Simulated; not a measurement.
# TaRu (Pm-3m): band structure with HSE03

Aim: the band structure of TaRu with HSE03.

Everything below comes from runs of the program. Logs are shortened: lines on timing, memory, paths and dates and some standing lists are left out, and cuts for length are marked.

## Step 1: The structure

Symmetry: Pm-3m, No. 221, cubic system. The conventional cell has a = 3.187 Å, b = 3.187 Å, c = 3.187 Å, α = 90.00°, β = 90.00°, γ = 90.00°. Ta (site symmetry m-3m) has 8 Ru at 2.76 Å as nearest neighbours. Ru (site symmetry m-3m) is surrounded by 8 Ta at 2.76 Å.

## Step 2: Band structure, HSE03

input.yaml

```yaml
crystal:
  lattice:
    - [3.187, 0.0, 0.0]
    - [0.0, 3.187, 0.0]
    - [0.0, 0.0, 3.187]
  atoms:
    - { symbol: Ta, position: [0.5, 0.5, 0.5] }
    - { symbol: Ru, position: [0.0, 0.0, 0.0] }
hamiltonian:
  xc: { exchange: pbe, correlation: pbe, exx: { coeff: 0.25, omega: 0.3 } }
  pseudopotentials: { kind: paw }
kpoints:
  mp_grid: { grid: [4, 4, 4] }
  band_path:
    path:
      - [[0.0, 0.0, 0.0], [0.0, 0.5, 0.0], [0.5, 0.5, 0.0], [0.0, 0.0, 0.0], [0.5, 0.5, 0.5], [0.0, 0.5, 0.0]]
      - [[0.5, 0.5, 0.0], [0.5, 0.5, 0.5]]
    npoints: 4
scf:
  occupations: { method: fermi_dirac, width: 0.05 }
  n_extra_bands: 6
output:
  forces: true
  stress: true
  eigenvalues: true
  fatbands: false
```

Potentials or basis: built-in PAW.

Command:

```bash
dft run input.yaml --threads 2 --pin off --max-ram 5632MiB --backend cpu --events-out ev --progress --plain --runs-dir out
```

The program printed:

```text
Warning: output.stress: scf.convergence.dr2_threshold = 1e-7 eV (the SCF's general default) is looser than the 2e-10 eV advised for a printed stress (1e-10 eV for each atom of the cell: 2). What an SCF threshold leaves in a stress goes as its square root, and in the free energy as the threshold itself, and one threshold admits the most on a small cell: of the crystals measured, under no hybrid functional and no lock of the moments, on runs that ended without the residual-converged pass, on stresses that held no estimate of that error, the worst erred by over 100 MPa in a component at 1e-7 eV an atom and by under 5 at 1e-10. Set scf.convergence.dr2_threshold to 2e-10 eV or tighter. The threshold is an SCF's pass mark: one that does not reach it within its budget of iterations ends unconverged, or closes short of it on a stop that the run arms, and scf.convergence.dr2_threshold's page says what that costs each kind of run
Warning: output.stress: scf.exx.energy_threshold = 1e-6 eV is looser than the 2e-8 eV advised for a stress under a hybrid functional (1e-8 eV for each atom of the cell: 2). Every SCF of the exchange loop can meet its threshold on dr2 while the loop round them stops early: no threshold on dr2 bounds what that leaves in the stress. Set scf.exx.energy_threshold to 2e-8 eV or tighter. The threshold is the loop's pass mark: a loop that does not reach it within its budget of cycles ends unconverged, and scf.exx.energy_threshold's page has the law
Warning: RAYON_NUM_THREADS=2 ignored (pool sized by the plan → 2); use --threads N
scf.n_extra_bands = 6 over 15 filled bands (N_el = 29.0): the run solves 21 bands
Engine: dft, aarch64-unknown-linux-gnu
Pseudopotentials: kind: paw
Pseudopotential: Ta, paw, valence charge 13, recommended cutoff 420 eV (normal), Ta.paw
Pseudopotential: Ru, paw, valence charge 16, recommended cutoff 420 eV (normal), Ru.paw
Functional definition: unnamed
  parameter a_1 = 0.25
  parameter omega_1 = 0.3/angstrom
  exchange = pbe_x + (-a_1)*pbe_x_sr(omega_1) + a_1*exact_x_sr(omega_1)
  correlation = pbe_c
Crystal: 2 atoms, lattice volume = 32.370 Å³
Basis set: ecut = 420 eV, 619 PW (Γ), exchange–correlation on 48×48×48 points (8 copies of the dense FFT grid, shifted against one another)
Bands: 21, of which v1, the nominal top of the filled ones, is band 15 counted from 1 (14 counted from 0)
Symmetry: 48 space group operations
Space group: Pm-3m (ITA 221), of the structure as read, at distance tolerance 3.2e-5 Å
k-points: 10 of 64
Non-local potential: Ta, projectors of the file, l = 0: 3, l = 1: 2, l = 2: 2, l = 3: 1
Non-local potential: Ru, projectors of the file, l = 0: 3, l = 1: 2, l = 2: 2, l = 3: 1
PAW form: soft (Blöchl's): semilocal exchange-correlation on the pseudo side does not see the compensation charge
PAW frozen core: Ta, regenerated for the run's functional, and the local potential with it (the file was generated under x = pbe(κ = 0.804, μ = 0.2195149727645171), c = pbe(β = 0.06672455060314922))
PAW frozen core: Ru, regenerated for the run's functional, and the local potential with it (the file was generated under x = pbe(κ = 0.804, μ = 0.2195149727645171), c = pbe(β = 0.06672455060314922))
[... 53 lines left out ...]
Exchange kernel: α = 0.2500, screened, ω = 0.3000 Å⁻¹, Wigner–Seitz truncation, v(0) = 500.8530 eV·Å³, q-mesh 4×4×4, nearest image of the exchange supercell L = 12.75 Å, pair-density grid 15×15×15, without the augmentation charges, whose exchange is taken in its separable form by FFT convolution over the k-point mesh (sized by the pseudopotential files, 24×24×24 at the most), smooth part of the exact exchange by density-matrix convolution
Frozen-core exchange: fock
SCF iter   1: F=—  HF=-15813.720017 eV  |F-HF|=—  |Δ(HF+E_count)|=         —  Δρ=1.81e-5  dr2=9.11e-8  ethr=2.32e-9  ⟨swp⟩=3.2  Hψ=466  notcnv=0
preconditioner: auto → none  [metal: Δε(μ)=0.062 eV  Ē_g=8.275 eV  σ=0.050 eV  W_gap=0.28  n_scr=6 (ndim 8)  ℏωp=23.5 eV  f_vac=0.000  D(μ)=5.49/eV (n_scr^D=80)]
SCF iter   2: F=—  HF=-15813.720017 eV  |F-HF|=—  |Δ(HF+E_count)|=   6.00e-8  Δρ=2.58e-5  dr2=3.18e-7  ethr=2.35e-10  ⟨swp⟩=3.1  Hψ=431  notcnv=0  recentre
SCF iter   3: F=—  HF=-15813.720017 eV  |F-HF|=—  |Δ(HF+E_count)|=   2.57e-8  Δρ=1.63e-5  dr2=5.38e-8  ethr=2.35e-10  ⟨swp⟩=3.0  Hψ=418  notcnv=0
SCF iter   4: F=-15813.720017 eV  HF=-15813.720017 eV  |F-HF|=1.28e-9  |Δ(HF+E_count)|=  3.29e-10  Δρ=5.73e-6  dr2=6.45e-9  ethr=1.47e-10  ⟨swp⟩=3.3  Hψ=432  notcnv=0
SCF 4 converged in 4 iterations: F = -15813.720017 eV  dr2 = 6.45e-9
  Residual-converged pass: ⟨swp⟩=3.0  Hψ=430  notcnv=0  max |occ|·‖R‖ = 2.4e-6 eV (tolerance 2.4e-6 eV)  dr2=6.45e-9  dr2_onsite=2.08e-10  max |Δocc| = 7.5e-12
hybrid outer 3: dexx = +3.149e-7 eV, tail = 2.63e-8 eV, Δε = 4.72e-4 eV (about 2.28e-4 eV left of the loop's levels), ΔF = 3.68e-29 eV/Å (tail 1.78e-29)
NSCF: frozen V_eff on 26 k-points
hybrid SCF converged: 3 outer / 24 inner (+8 warm-up), last move |dexx| = 3.15e-7 eV, tail = 2.63e-8 eV
Stability not checked: this state was not tested for a lower state beside it, because the functional holds exact exchange (a hybrid, or Hartree-Fock), whose exchange loop this test does not read (fock_operator; see scf.lower_state_search)
Free energy (F): -15813.720017 eV
Frozen-core exchange: fock
Harris-Foulkes:  -15813.720017 eV  (|F-HF|=1.28e-9)
Internal energy: -15813.678682 eV  (E = F + TS)
E sigma→0 (E₀):  -15813.699350 eV
Entropy (-TS):   -0.041334 eV (-20.667 meV/atom)
Fermi energy:    21.173740 eV
--- Per-component energies (eV) ---
  E_band       = -241.390180
  E_kinetic    = 877.517908
  E_local      = -1955.692598  (includes V_loc(G=0)·N_el)
  E_nonlocal   = 358.095118
  E_hartree    = 655.052575
  E_xc         = -331.026514
  E_vxc        = -355.423713  (∫ρ·V_xc dr)
  E_exx        = -85.548391  (= α·E_x^exact, valence–valence)
  E_paw        = -11850.412340  (= ΣΔE_a)
  E_vpaw       = -304.895087  (= ΣTr[D̂ρ^β])
  E_aug_tail   = -0.000055  (compensation charges beyond the density's cutoff)
  E_ewald      = -3477.821154
  E_core_change = -3.843232  (= ΣΔE_core)
  E_smearing   = -0.041334  (= −TS)
  E_closure    = 0.000001  (closes the sum)
  Σ components = -15813.720017   (vs F -15813.720017, Δ=-1.82e-12)
--- Forces (eV/Å), atoms counted from 1 ---
  atom   1  Ta    -0.00000000    -0.00000000     0.00000000
  atom   2  Ru     0.00000000    -0.00000000    -0.00000000
  max |Σ_I F_I| component: 3.10e-29 eV/Å
--- Stress (GPa, compression-positive) ---
       -9.675277       0.000000       0.000000
        0.000000      -9.675277       0.000000
        0.000000       0.000000      -9.675277
  P = ⅓ Tr σ = -9.6753 GPa (-96.753 kbar)
--- Band table (eV; the first three rows and the last of 10) ---
  k-point 0: bands = ["-56.3582", "-51.2636", "-24.9451", "-24.9451", "-24.9451", "-16.1825", "-16.1825", "-16.1825", "11.2969", "14.5770", "14.5770", "18.2017", "18.2017", "18.2017", "22.4425", "22.4425", "25.5823", "25.5823", "25.5823", "29.4871", "29.4871"]
  k-point 1: bands = ["-56.3532", "-51.2582", "-25.0029", "-24.9357", "-24.9357", "-16.3778", "-16.1837", "-16.1837", "12.7183", "15.3432", "15.5199", "18.0985", "18.0985", "18.6325", "20.8506", "22.8512", "22.8614", "22.8614", "24.7111", "26.6763", "33.6666"]
  k-point 2: bands = ["-56.3481", "-51.2529", "-25.0604", "-24.9262", "-24.9262", "-16.5671", "-16.1849", "-16.1849", "15.2676", "15.7539", "16.8679", "18.1018", "18.1018", "18.6157", "19.1882", "21.2358", "21.2358", "22.2092", "23.7515", "25.9777", "35.8943"]
  k-point 9: bands = ["-56.3319", "-51.2217", "-25.0441", "-25.0441", "-25.0441", "-16.4925", "-16.4925", "-16.4925", "16.5564", "16.5564", "16.5564", "17.8182", "17.8182", "17.8182", "20.9819", "20.9819", "25.8924", "25.8924", "28.7066", "29.3412", "30.9547"]
```

Wall time 54 s (2 threads of Arm Neoverse V1, shared host); peak memory 0.63 GiB.

Results:

- Free energy: -15813.7200 eV
- Pressure: -9.7 GPa
- Band gap on the k mesh: none (metal or under the smearing width)

Levels at the corners of the path, in eV from the Fermi level:
```tsv
point	band 12	band 13	band 14	band 15	band 16	band 17	band 18	band 19
Γ	-2.97	-2.97	-2.97	1.27	1.27	4.41	4.41	4.41
X	-3.07	-3.07	-2.56	-1.99	0.06	0.06	1.04	2.58
M	-4.80	-0.28	0.19	0.19	0.34	1.75	4.52	4.65
Γ	-2.97	-2.97	-2.97	1.27	1.27	4.41	4.41	4.41
R	-3.36	-3.36	-3.36	-0.19	-0.19	4.72	4.72	7.53
X	-3.07	-3.07	-2.56	-1.99	0.06	0.06	1.04	2.58
M	-4.80	-0.28	0.19	0.19	0.34	1.75	4.52	4.65
R	-3.36	-3.36	-3.36	-0.19	-0.19	4.72	4.72	7.53
```

Caveat: the k mesh is coarse (spacing up to 0.49 Å⁻¹), so the values aren't converged, least of all with exact exchange; spin-orbit coupling is left out, which moves the levels of the heavy elements; the PAW data sets come from PBE, with cores solved anew for the run's functional, which leaves a small shift of forces and pressure; the thresholds are loose for stress.
